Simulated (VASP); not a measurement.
VH2:

```
V H
1.0
     0.00000    2.13550    2.13550
     2.13550    0.00000    2.13550
     2.13550    2.13550    0.00000
V H
1 2
Direct
  0.00000 0.00000 0.00000
  0.25000 0.25000 0.25000
  0.75000 0.75000 0.75000
```

| Item | Value |
| --- | --- |
| Program | VASP 6.6.1 |
| Task | relaxation of cell and atoms |
| Functional | PBE |
| Potentials or basis | VASP PAW PBE potentials, release 64 (V_sv, H) |
| Cutoff | 600 eV |
| k mesh | 16 × 16 × 16 |
| Occupations | gaussian, width 0.1 eV |
| Spin | no spin polarisation |

At the start: pressure -6.9 GPa; volume 6.49 Å³/atom.

Problem. Where does the relaxation end?

Solution. Over 3 steps the energy falls by 5.8 meV/atom and the volume is 6.22 Å³/atom (-4.1 %); space group Fm-3m (No. 225, to 0.05 Å).

The path:
| step | energy change (eV) | largest force (eV/Å) | pressure (GPa) | volume (Å³) |
| --- | --- | --- | --- | --- |
| 1 | 0.0000 | 0.0000 | -6.90 | 19.48 |
| 2 | -0.0175 | 0.0000 | -0.24 | 18.70 |
| 3 | -0.0175 | 0.0000 | -0.01 | 18.67 |

Final structure:
```
V H
1.0
     0.00000    2.10572    2.10572
     2.10572    0.00000    2.10572
     2.10572    2.10572    0.00000
V H
1 2
Direct
  0.00000 0.00000 0.00000
  0.25000 0.25000 0.25000
  0.75000 0.75000 0.75000
```

Time and hardware: the PBE cell relaxation behind this (3 atoms in its input) took 25 s (wall time) on one MPI rank of Intel Xeon Platinum 8488C (Sapphire Rapids). Launch command: `mpirun -np 1 vasp_std > vasp.out`. The host was shared with other jobs.
